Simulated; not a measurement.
Density of states of YCu5 (P6/mmm, a = 5.054 Å, b = 5.054 Å, c = 4.082 Å, α = 90.00°, β = 90.00°, γ = 120.00°), in states per eV and primitive cell, averaged over bins of 0.5 eV. Method: DFT PBE, scalar-relativistic, plane waves, PAW.

Plane waves to 420 eV, a k mesh through Γ of 9×9×10 on the computed 6-atom cell and Gaussian smearing (0.10 eV); no spin polarisation.

The cell is relaxed at this level. The states (both spins) are summed by tetrahedra on a 14×14×15 mesh at the self-consistent density. Energies are bin centres; the table starts no lower than −8 eV and ends at 6 eV, or lower where the solved bands end.

It is a metal at this level.

```tsv
E − E_F (eV)	total	Cu 3d	Y 4d	Cu 4s	Y 5s
-7.80	0.45	0.02	0.00	0.35	0.06
-7.30	0.69	0.04	0.01	0.55	0.07
-6.80	1.06	0.09	0.03	0.84	0.06
-6.30	0.98	0.12	0.07	0.74	0.04
-5.80	1.52	0.26	0.19	0.98	0.06
-5.30	1.65	0.52	0.22	0.81	0.07
-4.80	3.32	2.12	0.24	0.82	0.09
-4.30	9.61	7.76	0.39	1.03	0.35
-3.80	18.52	17.29	0.46	0.46	0.16
-3.30	20.93	19.58	0.39	0.61	0.06
-2.80	15.37	14.35	0.40	0.39	0.04
-2.30	25.08	24.16	0.33	0.44	0.02
-1.80	9.12	8.39	0.16	0.41	0.06
-1.30	2.21	1.15	0.23	0.49	0.21
-0.80	2.06	0.74	0.40	0.48	0.23
-0.30	2.90	0.78	0.85	0.65	0.15
0.20	3.62	0.70	1.51	0.60	0.10
0.70	3.20	0.40	1.54	0.26	0.10
1.20	2.15	0.23	0.98	0.19	0.06
1.70	3.15	0.27	1.75	0.19	0.14
2.20	1.81	0.13	1.14	0.08	0.03
2.70	2.40	0.16	1.66	0.15	0.09
3.20	2.30	0.11	1.49	0.22	0.06
3.70	2.83	0.10	1.53	0.35	0.21
4.20	2.28	0.06	1.04	0.37	0.18
4.70	1.67	0.04	0.45	0.49	0.06
5.20	1.96	0.05	0.31	0.86	0.03
5.70	2.20	0.05	0.29	0.98	0.05
```

The columns after the total are the main Löwdin projections on the occupied valence shells of the potentials; 1 other is left out. The rest of the total lies in those, in shells that are empty in the free atom, which aren't projected, and between the atoms.

Cost: 1 run of about 1.6 core-minutes, on Intel Xeon 6975P-C (Granite Rapids) (shared hosts).